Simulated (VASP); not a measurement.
# FeS2 (Pnnm) in VASP: notebook

FeS2 is run at these levels: BLYP+D3(BJ); tasks: single point, relaxation of cell and atoms.

Program: VASP 6.6.1. These are calculated values, not measurements. Logs are shortened: lines on timing, memory, paths and dates and some standing lists are left out, and cuts for length are marked.

### Step 1. The cell of the first run

The structure is orthorhombic, space group Pnnm (No. 58). Conventional cell: a = 4.449 Å, b = 5.416 Å, c = 3.379 Å, α = 90.00°, β = 90.00°, γ = 90.00°. Fe (site symmetry 2/m) has 6 S at 2.23 to 2.25 Å within 2.9 Å. S (site symmetry m) has 6 Fe at 2.23 to 3.62 Å and 12 S at 2.26 to 3.38 Å within 3.7 Å.

### Step 2. Single point, BLYP+D3(BJ)

The input, INCAR:

```
PREC     = Accurate       # precision mode
ENCUT    = 600            # plane-wave cutoff, eV
EDIFF    = 1E-6           # SCF threshold, eV
ISMEAR   = 0              # smearing method
SIGMA    = 0.02           # smearing width, eV
LREAL    = F              # projectors in reciprocal space
LASPH    = T              # aspherical terms in the spheres
NELM     = 120            # most SCF steps
ALGO     = Normal         # electronic algorithm
ISIF     = 2              # what is computed and relaxed
LWAVE    = F              # write WAVECAR
LCHARG   = T              # write CHGCAR
GGA      = B5             # functional
ALDAX    = 1.0          
AGGAX    = 1.0          
AGGAC    = 1.0          
ALDAC    = 0.0          
IVDW     = 12             # dispersion correction
LELF     = T              # ELF
LVHAR    = T            
NBANDS   = 29             # bands
VDW_S6   = 1.0          
VDW_S8   = 2.6996       
VDW_A1   = 0.4298       
VDW_A2   = 4.2359       
GGA_COMPAT= F
```

The input, KPOINTS:

```
regular mesh
0
Gamma
  6 4 8
```

The input, POSCAR:

```
FeS2
1.0
    4.4492788910      0.0000000000      0.0000000000
    0.0000000000      5.4161967605      0.0000000000
    0.0000000000      0.0000000000      3.3786379128
Fe S
2 4
Direct
    0.0000000000      0.0000000000      0.0000000000
    0.5000000000      0.5000000000      0.5000000000
    0.2043211417      0.3753305769      0.0000000000
    0.7956788583      0.6246694231      0.0000000000
    0.7043211417      0.1246694231      0.5000000000
    0.2956788583      0.8753305769      0.5000000000
```

Potentials or basis: VASP PAW PBE potentials, release 64 (Fe, S).

On the command line:

```
cat potpaw_PBE.64/Fe/POTCAR potpaw_PBE.64/S/POTCAR > POTCAR
mpirun -np 1 vasp_std > vasp.out
```

OUTCAR:

```text
PREC = Accurate
   ENCUT = 600
   EDIFF = 1E-6
   ISMEAR = 0
   LREAL = F
   LASPH = T
   NELM = 120
   ISIF = 2
   GGA = B5
   IVDW = 12
 IVDW          = 12

 ion  position               nearest neighbor table
   1  0.000  0.000  0.000-   3 2.23   4 2.23   5 2.25   6 2.25   5 2.25   6 2.25
   2  0.500  0.500  0.500-   5 2.23   6 2.23   3 2.25   4 2.25   3 2.25   4 2.25
   3  0.204  0.375  0.000-   1 2.23   2 2.25   2 2.25   4 2.26
   4  0.796  0.625  0.000-   1 2.23   2 2.25   2 2.25   3 2.26
   5  0.704  0.125  0.500-   2 2.23   1 2.25   1 2.25   6 2.26
   6  0.296  0.875  0.500-   2 2.23   1 2.25   1 2.25   5 2.26

  LATTYP: Found a simple orthorhombic cell.
 ALAT       =     3.3786379128
 B/A-ratio  =     1.3168853857
 C/A-ratio  =     1.6030710897

  Lattice vectors:

 A1 = (   0.0000000000,   0.0000000000,   3.3786379128)
 A2 = (   4.4492788910,   0.0000000000,   0.0000000000)
 A3 = (   0.0000000000,   5.4161967605,   0.0000000000)

Analysis of symmetry for initial positions (statically):
=====================================================================
 Subroutine PRICEL returns:
 Original cell was already a primitive cell.

 Routine SETGRP: Setting up the symmetry group for a
 simple orthorhombic supercell.

 Subroutine GETGRP returns: Found  8 space group operations
 (whereof  4 operations were pure point group operations)
 out of a pool of  8 trial point group operations.

The static configuration has the point symmetry C_2h.
 The point group associated with its full space group is D_2h.

Analysis of symmetry for dynamics (positions and initial velocities):
=====================================================================
 Subroutine PRICEL returns:
 Original cell was already a primitive cell.

 Routine SETGRP: Setting up the symmetry group for a
 simple orthorhombic supercell.

 Subroutine GETGRP returns: Found  8 space group operations
 (whereof  4 operations were pure point group operations)
 out of a pool of  8 trial point group operations.

The dynamic configuration has the point symmetry C_2h.
 The point group associated with its full space group is D_2h.

 Subroutine INISYM returns: Found  8 space group operations
 (whereof  4 operations are pure point group operations),
 and found     1 'primitive' translations

----------------------------------------------------------------------------------------

                                     Primitive cell

  volume of cell :      81.4190

  direct lattice vectors                    reciprocal lattice vectors
     4.449278891  0.000000000  0.000000000     0.224755522  0.000000000  0.000000000
     0.000000000  5.416196761  0.000000000     0.000000000  0.184631402  0.000000000
     0.000000000  0.000000000  3.378637913     0.000000000  0.000000000  0.295977262

  length of vectors
     4.449278891  5.416196761  3.378637913     0.224755522  0.184631402  0.295977262

  position of ions in fractional coordinates (direct lattice)
     0.000000000  0.000000000  0.000000000
     0.500000000  0.500000000  0.500000000
     0.204321142  0.375330577  0.000000000
     0.795678858  0.624669423  0.000000000
     0.704321142  0.124669423  0.500000000
     0.295678858  0.875330577  0.500000000

  ion indices of the primitive-cell ions
   primitive index   ion index
                 1           1
                 2           2
                 3           3
                 4           4
                 5           5
                 6           6

----------------------------------------------------------------------------------------

 KPOINTS: regular mesh

Automatic generation of k-mesh.
 Grid dimensions read from file:
 generate k-points for:    6    4    8

 Generating k-lattice:

  Cartesian coordinates                     Fractional coordinates (reciprocal lattice)
     0.037459254  0.000000000  0.000000000     0.166666667  0.000000000  0.000000000
     0.000000000  0.046157850  0.000000000     0.000000000  0.250000000  0.000000000
     0.000000000  0.000000000  0.036997158     0.000000000  0.000000000  0.125000000

  Length of vectors
     0.037459254  0.046157850  0.036997158

  Shift w.r.t. Gamma in fractional coordinates (k-lattice)
     0.000000000  0.000000000  0.000000000

 Subroutine IBZKPT returns following result:
 ===========================================

 Found     60 irreducible k-points:

 Following reciprocal coordinates:
            Coordinates               Weight
  0.000000  0.000000  0.000000      1.000000
  0.166667  0.000000  0.000000      2.000000
  0.333333  0.000000  0.000000      2.000000
  0.500000  0.000000  0.000000      1.000000
  0.000000  0.250000  0.000000      2.000000
  0.166667  0.250000  0.000000      4.000000
[... 16 lines left out ...]
  0.333333  0.500000  0.125000      4.000000
  0.500000  0.500000  0.125000      2.000000
 [... further k-points ...]
   k-points           NKPTS =     60   k-points in BZ     NKDIM =     60   number of bands    NBANDS=     29
   number of dos      NEDOS =    301   number of ions     NIONS =      6
   total plane-waves  NPLWV =  48384
   dimension x,y,z NGX =    36 NGY =   48 NGZ =   28
   dimension x,y,z NGXF=    72 NGYF=   96 NGZF=   56
   ions per type =               2   4
   NGX,Y,Z   is equivalent  to a cutoff of  13.45, 14.73, 13.78 a.u.
   NGXF,Y,Z  is equivalent  to a cutoff of  26.90, 29.47, 27.55 a.u.
 SYSTEM =  unknown system
   PREC   = accura    normal or accurate (medium, high low for compatibility)
   ISTART =      0    job   : 0-new  1-cont  2-samecut
   ICHARG =      2    charge: 1-file 2-atom 10-const
   ISPIN  =      1    spin polarized calculation?
   LNONCOLLINEAR =      F non collinear calculations
   LSORBIT =      F    spin-orbit coupling
   LASPH  =      T    aspherical Exc in radial PAW
   ENCUT  =  600.0 eV  44.10 Ry    6.64 a.u.   8.89 10.82  6.75*2*pi/ulx,y,z
   NELM   =    120;   NELMIN=  2; NELMDL= -5     # of ELM steps
   EDIFF  = 0.1E-05   stopping-criterion for ELM
   LREAL  =      F    real-space projection
   EDIFFG = 0.1E-04   stopping-criterion for IOM
   NSW    =      0    number of steps for IOM
   IBRION =     -1    ionic relax: 0-MD 1-quasi-New 2-CG
   NFREE  =      0    steps in history (QN), initial steepest desc. (CG)
   ISIF   =      2    stress and relaxation
   ISYM   =      2    0-nonsym 1-usesym 2-fastsym
   POTIM  = 0.5000    time-step for ionic-motion
   TEBEG  =    0.0;   TEEND  =   0.0 temperature during run
   PSTRESS=    0.0 pullay stress
   NELECT =      40.0000    total number of electrons
   NUPDOWN=      -1.0000    fix difference up-down
   EMIN   =  10.00;   EMAX   =-10.00  energy-range for DOS
   EFERMI =   0.00;   METHOD = LEGACY
   ISMEAR =     0;   SIGMA  =   0.02  broadening in eV -4-tet -1-fermi 0-gaus
   EFERMI_NEDOS =   21; number of points for ismear=-14 and -15
   IALGO  =     38    algorithm
   IMIX   =      4    mixing-type and parameters
     AMIX     =   0.40;   BMIX     =  1.00
     AMIX_MAG =   1.60;   BMIX_MAG =  1.00
  volume/ion in A,a.u.               =      13.57        91.57
  Fermi-wavevector in a.u.,A,eV,Ry     =   1.291773  2.441097 22.703741  1.668678
  Thomas-Fermi vector in A             =   2.423522
   LORBIT       =      0    0 simple, 1 ext, 2 COOP (PROOUT), +10 PAW based schemes
   GGA     = B5    functional components
   LHFCALC =     F    Hartree Fock is set to
   AEXX    =    0.0000 exact exchange contribution
   IVDW    =    12    specifies the selected vdW correction
   LEPSILON=     F    determine dielectric tensor
   LRPA    =     F    only Hartree local field effects (RPA)
 non-spin polarized calculation
 Gauss-broadening in eV      SIGMA  =   0.02
  energy-cutoff  :      600.00
  volume of cell :       81.42
 maximum number of plane-waves:      2764
 NGX is ok and might be reduce to    36
   NGX = 17   NGY = 21   NGZ = 13

 number of electron      39.9999997 magnetization

 Free energy of the ion-electron system (eV)
  ---------------------------------------------------
  ext. energy  EPLUGINS =         0.00000000
  ---------------------------------------------------
  free energy    TOTEN  =       -31.33250200 eV

  energy without entropy =      -31.33250200  energy(sigma->0) =      -31.33250200

 E-fermi :   8.2446     XC(G=0): -11.0419

 val. band max:        8.1207176451   @ k =   0.3333   0.0000   0.1250
 cond. band min:       9.0709183846   @ k =   0.0000   0.5000   0.5000
 fundamental gap:      0.9502007395
 Fermi energy:         8.2445727990

 k-point     1 :       0.0000    0.0000    0.0000
  band No.  band energies     occupation
      1      -8.4509      2.00000
      2      -6.1342      2.00000
      3      -4.3451      2.00000
      4      -3.6473      2.00000
      5       0.6883      2.00000
      6       2.1560      2.00000
[... 21 lines left out ...]
     28      14.1840      0.00000
     29      15.9876      0.00000

 k-point     2 :       0.1667    0.0000    0.0000
  band No.  band energies     occupation
      1      -8.2848      2.00000
      2      -6.1223      2.00000
      3      -4.3732      2.00000
      4      -4.1484      2.00000
      5       1.4024      2.00000
      6       1.6752      2.00000
[... 21 lines left out ...]
     28      14.5488      0.00000
     29      15.1050      0.00000

 k-point     3 :       0.3333    0.0000    0.0000
  band No.  band energies     occupation
      1      -7.8021      2.00000
      2      -6.3472      2.00000
      3      -4.7543      2.00000
      4      -4.4950      2.00000
      5       0.8637      2.00000
      6       1.0841      2.00000
[... 638 lines left out ...]
      5       1.6656      2.00000
      6       1.6656      2.00000
[... 21 lines left out ...]
     28      14.9723      0.00000
     29      16.1292      0.00000

 k-point    24 :       0.5000    0.5000    0.1250
  band No.  band energies     occupation
      1      -6.6480      2.00000
      2      -6.6480      2.00000
      3      -5.2875      2.00000
      4      -5.2875      2.00000
      5       1.9464      2.00000
      6       1.9464      2.00000
[... 21 lines left out ...]
     28      14.7844      0.00000
     29      16.0262      0.00000

 [... further k-points ...]

------------------------ aborting loop because EDIFF is reached ----------------------------------------

 Edisp (eV)   -5.21036

 E8    (eV) :    -3.6235

  FORCE on cell =-STRESS in cart. coord.  units (eV):
  Direction    XX          YY          ZZ          XY          YZ          ZX
  --------------------------------------------------------------------------------------
  -------------------------------------------------------------------------------------
  Total      -0.03230     0.09431     0.13832    -0.00000     0.00000     0.00000
  in kB      -0.63551     1.85578     2.72183    -0.00000     0.00000     0.00000
  external pressure =        1.31 kB  Pullay stress =        0.00 kB

 VOLUME and BASIS-vectors are now :
 -----------------------------------------------------------------------------
  energy-cutoff  :      600.00
  volume of cell :       81.42
      direct lattice vectors                 reciprocal lattice vectors
     4.449278891  0.000000000  0.000000000     0.224755522  0.000000000  0.000000000
     0.000000000  5.416196761  0.000000000     0.000000000  0.184631402  0.000000000
     0.000000000  0.000000000  3.378637913     0.000000000  0.000000000  0.295977262

 POSITION                                       TOTAL-FORCE (eV/Angst)
 -----------------------------------------------------------------------------------
      0.00000      0.00000      0.00000         0.000000     -0.000000      0.000000
      2.22464      2.70810      1.68932         0.000000     -0.000000      0.000000
      0.90908      2.03286      0.00000        -0.055116      0.042991      0.000000
      3.54020      3.38333      0.00000         0.055116     -0.042991      0.000000
      3.13372      0.67523      1.68932        -0.055116     -0.042991      0.000000
      1.31556      4.74096      1.68932         0.055116      0.042991      0.000000
 -----------------------------------------------------------------------------------
    total drift:                               -0.000000      0.000000      0.000000

  FREE ENERGIE OF THE ION-ELECTRON SYSTEM (eV)
  ---------------------------------------------------
  free  energy   TOTEN  =       -36.5428641163 eV

  energy  without entropy=      -36.5428641163  energy(sigma->0) =      -36.54286412
```

Wall time 2.5 min (1 thread of Intel Xeon Platinum 8259CL at 2.50GHz (Skylake/Cascade Lake), shared host); peak memory 0.31 GiB.

Results:

| Quantity | Value |
| --- | --- |
| Free energy | -36.5429 eV |
| Pressure | 0.1 GPa |
| Largest force | 0.070 eV/Å |
| Band gap on the k mesh | 0.95 eV (least direct gap 1.26 eV) |
| Dispersion energy per atom | -0.868 eV |

Forces in eV/Å, atoms in the order of the input:
```
Fe   0.000  0.000  0.000
Fe   0.000  0.000  0.000
S   -0.055  0.043  0.000
S    0.055 -0.043  0.000
S   -0.055 -0.043  0.000
S    0.055  0.043  0.000
```

Stress tensor (GPa, compression positive):
```
-0.06  0.00  0.00
 0.00  0.19  0.00
 0.00  0.00  0.27
```

Levels at points of the mesh, in eV from the valence-band top:
| k point | band 16 | band 17 | band 18 | band 19 | band 20 | band 21 | band 22 | band 23 | band 24 | band 25 |
| --- | --- | --- | --- | --- | --- | --- | --- | --- | --- | --- |
| (0.00, 0.00, 0.00) | -1.05 | -0.90 | -0.74 | -0.70 | -0.41 | 1.22 | 1.46 | 2.68 | 3.14 | 3.41 |
| (0.50, 0.00, 0.00) | -1.12 | -0.64 | -0.64 | -0.06 | -0.06 | 1.92 | 1.92 | 1.94 | 1.94 | 2.81 |
| (0.00, 0.50, 0.00) | -0.98 | -0.78 | -0.78 | -0.29 | -0.29 | 1.20 | 1.20 | 2.48 | 2.48 | 2.98 |
| (0.50, 0.50, 0.00) | -1.31 | -1.07 | -1.07 | -0.84 | -0.84 | 1.44 | 1.44 | 2.11 | 2.11 | 3.16 |
| (0.00, 0.00, 0.50) | -1.34 | -0.84 | -0.84 | -0.38 | -0.38 | 1.59 | 1.59 | 1.79 | 1.79 | 2.24 |
| (0.50, 0.00, 0.50) | -0.96 | -0.72 | -0.72 | -0.33 | -0.33 | 1.58 | 1.58 | 1.90 | 1.90 | 3.64 |
| (0.00, 0.50, 0.50) | -1.77 | -1.34 | -1.34 | -0.36 | -0.36 | 0.95 | 0.95 | 2.36 | 2.36 | 3.03 |
| (0.50, 0.50, 0.50) | -1.35 | -0.55 | -0.55 | -0.34 | -0.34 | 1.64 | 1.64 | 2.16 | 2.16 | 2.61 |

Caveat: the PAW data sets were made with another functional, which shifts forces and pressure a little.

(Continued in part 2 of 2.)
